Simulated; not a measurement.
# CsTiS2 (R3m): convergence with ecutrho ratio

Aim: find how far ecutrho ratio must go before the results for CsTiS2 settle, at PBE+U. This setting moves, with any that are tied to it; all else stays.

Everything below comes from runs of the program. Logs are shortened: lines on timing, memory, paths and dates and some standing lists are left out, and cuts for length are marked.

### 1 The crystal as given

It takes space group R3m (No. 160, trigonal). The conventional cell has a = 3.730 Å, b = 3.730 Å, c = 23.894 Å, α = 90.00°, β = 90.00°, γ = 120.00°. Around Cs (site symmetry 3m) lie 6 S at 3.36 to 3.45 Å and 6 Cs at 3.73 Å. Ti (site symmetry 3m) has 6 S at 2.54 Å as nearest neighbours. Around S (site symmetry 3m) lie 3 Ti at 2.54 Å. S (site symmetry 3m) has 3 Ti at 2.54 Å as nearest neighbours.

The cell comes from a database or a generator and needn't be the stable form of this composition.

### 2 With ecutrho ratio 4

Contents of input.yaml:

```yaml
crystal:
  lattice:
    - [1.8650761316, 1.0768022066, 7.964775]
    - [-1.8650761316, 1.0768022066, 7.964775]
    - [0.0, -2.1536044133, 7.964775]
  atoms:
    - { symbol: Cs, position: [0.83316, 0.83316, 0.83316] }
    - { symbol: Ti, position: [0.00247867, 0.00247867, 0.00247867] }
    - { symbol: S, position: [0.39182367, 0.39182367, 0.39182367] }
    - { symbol: S, position: [0.61253733, 0.61253733, 0.61253733] }
hamiltonian:
  xc: pbe
  pseudopotentials: { kind: paw }
  hubbard: { sites: [{ species: Ti, l: d, u_eff: 1.0 }] }
kpoints:
  mp_grid: { grid: [7, 7, 7] }
scf:
  occupations: { method: cold, width: 0.1 }
output:
  forces: true
  stress: true
  eigenvalues: true
basis:
  ecutrho_ratio: 4
```

Potentials or basis: built-in PAW.

Command:

```
dft run input.yaml --threads 2 --pin off --max-ram 5632MiB --backend cpu --events-out ev --progress --plain --runs-dir out
```

Output:

```text
Warning: RAYON_NUM_THREADS=2 ignored (pool sized by the plan → 2); use --threads N
basis.fft_grid_basis auto: the FFT boxes are laid along the combinations [[1, 0, -1], [0, 1, -1], [0, 0, 1]] of the cell's own vectors, 3.730, 3.730 and 8.251 Å long. The dense box has 25×25×60 points. Along the cell's own vectors, as sized, it would have 60×60×60, 5.76 times as many. Of the 6 symmetry operations that the crystal satisfies within crystal.symmetry.tolerance (time reversal apart; of a slab, those that keep its plane) the dense box along the cell's own vectors carries 6, and the one as laid loses 4 of those. basis.fft_grid_basis: typed keeps the cell's own vectors: state it where this run's energies or levels are differenced outside the engine with another run's, or held beside a run that keeps those vectors.
Cs: projections on atomic orbitals take those of the free atom [Kr 4d10] 5s2 5p6 6s1, of charge +0.00 (hamiltonian.pseudopotentials.projection_atoms); the dataset's partial waves leave at most 8.5e-6 of an orbital's norm unspanned inside its sphere
Ti: projections on atomic orbitals take those of the free atom [Ne] 3s2 3p6 3d2 4s2, of charge +0.00 (hamiltonian.pseudopotentials.projection_atoms); the dataset's partial waves leave at most 4.1e-7 of an orbital's norm unspanned inside its sphere
S: projections on atomic orbitals take those of the free atom [Ne] 3s2 3p4, of charge +0.00 (hamiltonian.pseudopotentials.projection_atoms); the dataset's partial waves leave at most 1.6e-7 of an orbital's norm unspanned inside its sphere
Engine: dft, aarch64-unknown-linux-gnu
Pseudopotentials: kind: paw
Pseudopotential: Cs, paw, valence charge 9, recommended cutoff 420 eV (normal), Cs.paw
Pseudopotential: Ti, paw, valence charge 12, recommended cutoff 420 eV (normal), Ti.paw
Pseudopotential: S, paw, valence charge 6, recommended cutoff 420 eV (normal), S.paw
Functional definition: PBE
  parameter kappa = 0.804
  parameter beta = 0.06672455060314922
  exchange = pbe_x(kappa = kappa, mu = beta*pi^2/3)
  correlation = pbe_c(beta = beta)
Crystal: 4 atoms, lattice volume = 95.975 Å³
Basis set: ecut = 420 eV, 1905 PW (Γ), FFT grids on a1−a3, a2−a3, a3, exchange–correlation on 50×50×120 points (8 copies of the dense FFT grid, shifted against one another)
Bands: 21, of which v1, the nominal top of the filled ones, is band 17 counted from 1 (16 counted from 0)
Symmetry: 6 space group operations
Space group: R3m (ITA 160), of the structure as read, at distance tolerance 4.6e-5 Å
k-points: 44 of 343 (time reversal used)
Non-local potential: Cs, projectors of the file, l = 0: 3, l = 1: 2, l = 2: 2, l = 3: 2
Non-local potential: Ti, projectors of the file, l = 0: 3, l = 1: 2, l = 2: 3, l = 3: 1
Non-local potential: S, projectors of the file, l = 0: 2, l = 1: 2, l = 2: 2
PAW form: soft (Blöchl's): semilocal exchange-correlation on the pseudo side does not see the compensation charge
PAW one-centre angular grid: Cs, 194 points (default); XC on 64 Gauss nodes
PAW one-centre angular grid: Ti, 590 points (default); XC on 64 Gauss nodes
PAW one-centre angular grid: S, 110 points (default); XC on 64 Gauss nodes
Initial density: superposition of atomic densities (chi_scale 0.1, normalization cell, long waves of neutral atoms under a Hubbard term (reshape's long-wave potential 0.22 eV rms, cloud 3.49 Å wide))
Initial wavefunctions: pseudopotential atomic-orbital guess
Functional: x = pbe(κ = 0.804, μ = 0.2195149727645171), c = pbe(β = 0.06672455060314922)
SCF iter   1: F=—  HF=-9979.891654 eV  |F-HF|=—  |Δ(HF+E_count)|=         —  Δρ=5.88e-2  dr2=1.63e1  ethr=3.10e-3  ⟨swp⟩=6.3  Hψ=4825  notcnv=0
preconditioner: auto → Kerker (q_TF=auto, 2.284 Å⁻¹)  [metal: Δε(μ)=0.048 eV  Ē_g=8.608 eV  σ=0.100 eV  W_gap=0.34  n_scr=22 (ndim 8)  ℏωp=18.2 eV  f_vac=0.000  D(μ)=2.68/eV (n_scr^D=22)]
SCF iter   2: F=—  HF=-9978.991445 eV  |F-HF|=—  |Δ(HF+E_count)|=   9.00e-1  S|Δr|=    0.00e0  Δρ=4.33e-2  dr2=2.32e0  ethr=3.10e-3  ⟨swp⟩=3.1  Hψ=2376  notcnv=0  defer=7
SCF iter   3: F=—  HF=-9978.695164 eV  |F-HF|=—  |Δ(HF+E_count)|=   2.96e-1  S|Δr|=    0.00e0  Δρ=1.34e-2  dr2=1.06e0  ethr=3.10e-3  ⟨swp⟩=3.2  Hψ=2049  notcnv=0  defer=4
SCF iter   4: F=—  HF=-9978.603945 eV  |F-HF|=—  |Δ(HF+E_count)|=   9.12e-2  S|Δr|=    0.00e0  Δρ=6.97e-3  dr2=3.37e-1  ethr=3.10e-3  ⟨swp⟩=1.1  Hψ=1256  notcnv=0  defer=4
SCF iter   5: F=—  HF=-9978.557105 eV  |F-HF|=—  |Δ(HF+E_count)|=   4.68e-2  S|Δr|=    0.00e0  Δρ=3.10e-3  dr2=7.04e-2  ethr=1.02e-3  ⟨swp⟩=2.3  Hψ=1230  notcnv=0
SCF iter   6: F=—  HF=-9978.546077 eV  |F-HF|=—  |Δ(HF+E_count)|=   1.10e-2  S|Δr|=    0.00e0  Δρ=1.25e-3  dr2=7.33e-3  ethr=2.13e-4  ⟨swp⟩=2.1  Hψ=1237  notcnv=0
SCF iter   7: F=—  HF=-9978.545305 eV  |F-HF|=—  |Δ(HF+E_count)|=   7.72e-4  S|Δr|=    0.00e0  Δρ=4.34e-4  dr2=8.82e-4  ethr=2.22e-5  ⟨swp⟩=1.8  Hψ=1147  notcnv=0
SCF iter   8: F=—  HF=-9978.545209 eV  |F-HF|=—  |Δ(HF+E_count)|=   9.59e-5  S|Δr|=    0.00e0  Δρ=1.24e-4  dr2=7.65e-5  ethr=2.67e-6  ⟨swp⟩=2.3  Hψ=1364  notcnv=0
SCF iter   9: F=—  HF=-9978.545209 eV  |F-HF|=—  |Δ(HF+E_count)|=   1.90e-7  S|Δr|=    0.00e0  Δρ=6.76e-5  dr2=2.08e-5  ethr=2.32e-7  ⟨swp⟩=2.1  Hψ=1344  notcnv=0
SCF iter  10: F=—  HF=-9978.545208 eV  |F-HF|=—  |Δ(HF+E_count)|=   1.74e-6  S|Δr|=    0.00e0  Δρ=2.89e-5  dr2=2.51e-6  ethr=6.30e-8  ⟨swp⟩=2.5  Hψ=1247  notcnv=0
SCF iter  11: F=-9978.545207 eV  HF=-9978.545207 eV  |F-HF|=3.90e-8  |Δ(HF+E_count)|=   2.06e-7  S|Δr|=    0.00e0  Δρ=4.61e-6  dr2=9.60e-8  ethr=3.03e-10  ⟨swp⟩=5.2  Hψ=4809  notcnv=0
SCF 1 converged in 11 iterations: F = -9978.545207 eV  dr2 = 9.60e-8
SCF converged after 11 iterations
Stability not checked: this state was not tested for a lower state beside it, because cold or Methfessel-Paxton smearing, or corrected tetrahedra, fill the levels in a way that the test cannot read (fill_not_monotonic; see scf.lower_state_search)
Free energy (F): -9978.545207 eV
Harris-Foulkes:  -9978.545207 eV  (|F-HF|=3.90e-8)
Internal energy: -9978.535565 eV  (E = F + TS)
E sigma→0 (E₀):  -9978.541993 eV
Entropy (-TS):   -0.009643 eV (-2.411 meV/atom)
Fermi energy:    9.316101 eV
--- Per-component energies (eV) ---
  E_band       = -221.613134
  E_kinetic    = 628.538167
  E_local      = -1844.088280  (includes V_loc(G=0)·N_el)
  E_nonlocal   = 93.946398
  E_hartree    = 762.474029
  E_xc         = -467.924693
  E_vxc        = -425.918598  (∫ρ·V_xc dr)
  E_hubbard    = 0.961419  (on-site DFT+U / exact-exchange correction)
  E_vhub       = 0.600190  (the Hubbard potential's part of the band-sum identity)
  E_paw        = -7313.872855  (= ΣΔE_a)
  E_vpaw       = -199.640050  (= ΣTr[D̂ρ^β])
  E_aug_tail   = 0.000118  (compensation charges beyond the density's cutoff)
  E_ewald      = -1838.569867
  E_smearing   = -0.009643  (= −TS)
  E_closure    = -0.000000  (closes the sum)
  Σ components = -9978.545207   (vs F -9978.545207, Δ=0.00e0)
--- Forces (eV/Å), atoms counted from 1 ---
  atom   1  Cs     0.00000000     0.00000000    -0.01947041
  atom   2  Ti    -0.00000000    -0.00000000     0.02311512
  atom   3  S      0.00000000    -0.00000000     0.06061574
  atom   4  S      0.00000000     0.00000000    -0.06408031
  max |Σ_I F_I| component: 1.80e-4 eV/Å
--- Stress (GPa, compression-positive) ---
       -0.925011       0.000000       0.000000
        0.000000      -0.925011      -0.000000
        0.000000      -0.000000       0.120980
  P = ⅓ Tr σ = -0.5763 GPa (-5.763 kbar)
--- Band table (eV; the first three rows and the last of 44) ---
  k-point 0: bands = ["-49.0752", "-25.3275", "-25.3275", "-25.1938", "-14.2068", "-4.6915", "-3.9088", "-0.5273", "0.1705", "0.1705", "4.0656", "5.5932", "5.5932", "7.4571", "7.6275", "7.6275", "9.2471", "9.2471", "9.5267", "10.7273", "11.5437"]
  k-point 1: bands = ["-49.0746", "-25.3367", "-25.3296", "-25.1921", "-14.1354", "-4.5479", "-3.8234", "-0.5361", "-0.3699", "0.0546", "4.3215", "5.3218", "5.6435", "6.6297", "7.2663", "7.3699", "9.2867", "9.5859", "9.8985", "11.1308", "11.2460"]
  k-point 2: bands = ["-49.0732", "-25.3574", "-25.3344", "-25.1883", "-13.9674", "-4.1934", "-3.6443", "-1.3542", "-0.5413", "-0.1897", "4.5737", "4.8055", "5.5377", "5.7566", "6.7226", "6.8417", "9.1206", "9.9123", "10.1571", "10.9232", "11.1562"]
  k-point 43: bands = ["-49.0746", "-25.3367", "-25.3296", "-25.1921", "-14.1353", "-4.6875", "-3.5815", "-0.7540", "-0.3464", "0.0543", "4.7519", "5.1142", "5.6615", "6.7424", "7.0349", "7.2277", "9.2954", "9.5899", "10.0969", "10.8235", "11.1825"]
Occupation matrices written to <dir>
```

It took 6.6 s on 2 threads of Arm Neoverse V2, shared host; peak memory 0.43 GiB.

Results:

```yaml
Free_energy: -9978.5452 eV
Pressure: -0.6 GPa
Largest_force: 0.064 eV/Å
Band_gap_on_the_k_mesh: none (metal or under the smearing width)
```

### 3 With ecutrho ratio 5

Changes to input.yaml since step 2:

```diff
@@ -23,2 +23,2 @@
 basis:
-  ecutrho_ratio: 4
+  ecutrho_ratio: 5
```

Potentials or basis: built-in PAW.

Command:

```
dft run input.yaml --threads 2 --pin off --max-ram 5632MiB --backend cpu --events-out ev --progress --plain --runs-dir out
```

Wall time 6.6 s (2 threads of Arm Neoverse V2, shared host); peak memory 0.45 GiB.

What came out:

```yaml
Free_energy: -9978.5452 eV
Pressure: -0.6 GPa
Largest_force: 0.064 eV/Å
Band_gap_on_the_k_mesh: none (metal or under the smearing width)
```

### 4 With ecutrho ratio 6

Changes to input.yaml since step 3:

```diff
@@ -23,2 +23,2 @@
 basis:
-  ecutrho_ratio: 5
+  ecutrho_ratio: 6
```

Command:

```
dft run input.yaml --threads 2 --pin off --max-ram 5632MiB --backend cpu --events-out ev --progress --plain --runs-dir out
```

It took 6.6 s on 2 threads of Arm Neoverse V2, shared host; peak memory 0.46 GiB.

What came out:

| Quantity | Value |
| --- | --- |
| Free energy | -9978.5452 eV |
| Pressure | -0.6 GPa |
| Largest force | 0.064 eV/Å |
| Band gap on the k mesh | none (metal or under the smearing width) |

### 5 With ecutrho ratio 8

Changes to input.yaml since step 4:

```diff
@@ -23,2 +23,2 @@
 basis:
-  ecutrho_ratio: 6
+  ecutrho_ratio: 8
```

Command:

```
dft run input.yaml --threads 2 --pin off --max-ram 5632MiB --backend cpu --events-out ev --progress --plain --runs-dir out
```

It took 6.8 s on 2 threads of Arm Neoverse V2, shared host; peak memory 0.49 GiB.

It converged, with:

| Item | Value |
| --- | --- |
| Free energy | -9978.5452 eV |
| Pressure | -0.6 GPa |
| Largest force | 0.064 eV/Å |
| Band gap on the k mesh | none (metal or under the smearing width) |

### 6 With ecutrho ratio 10

Changes to input.yaml since step 5:

```diff
@@ -23,2 +23,2 @@
 basis:
-  ecutrho_ratio: 8
+  ecutrho_ratio: 10
```

Potentials or basis: built-in PAW.

Command:

```
dft run input.yaml --threads 2 --pin off --max-ram 5632MiB --backend cpu --events-out ev --progress --plain --runs-dir out
```

Run time: 7 s. Hardware: 2 threads of Arm Neoverse V2, shared host; peak memory 0.53 GiB.

Results (log left out):

| Item | Value |
| --- | --- |
| Free energy | -9978.5452 eV |
| Pressure | -0.6 GPa |
| Largest force | 0.064 eV/Å |
| Band gap on the k mesh | none (metal or under the smearing width) |

### 7 With ecutrho ratio 12

Changes to input.yaml since step 6:

```diff
@@ -23,2 +23,2 @@
 basis:
-  ecutrho_ratio: 10
+  ecutrho_ratio: 12
```

Command:

```
dft run input.yaml --threads 2 --pin off --max-ram 5632MiB --backend cpu --events-out ev --progress --plain --runs-dir out
```

Run time: 7.2 s. Hardware: 2 threads of Arm Neoverse V2, shared host; peak memory 0.59 GiB.

It converged, with:

```
Free energy            : -9978.5452 eV
Pressure               : -0.6 GPa
Largest force          : 0.064 eV/Å
Band gap on the k mesh : none (metal or under the smearing width)
```

### 8 Summary

```
ecutrho ratio  energy less the tightest run, at zero smearing (meV/atom)  SCF cycles  CPU time (s)  peak memory (GiB)
            4                                                       0.00          11            13               0.43
            5                                                       0.00          11            13               0.45
            6                                                       0.00          11            13               0.46
            8                                                       0.00          11            13               0.49
           10                                                       0.00          11            14               0.53
           12                                                       0.00          11            14               0.59
```

Against the tightest run, the energy stays within 1 meV/atom from 4 on. The tightest run that finished is the yardstick and may itself not be fully converged.

Caveats: U without spin polarisation on a metal has little footing.
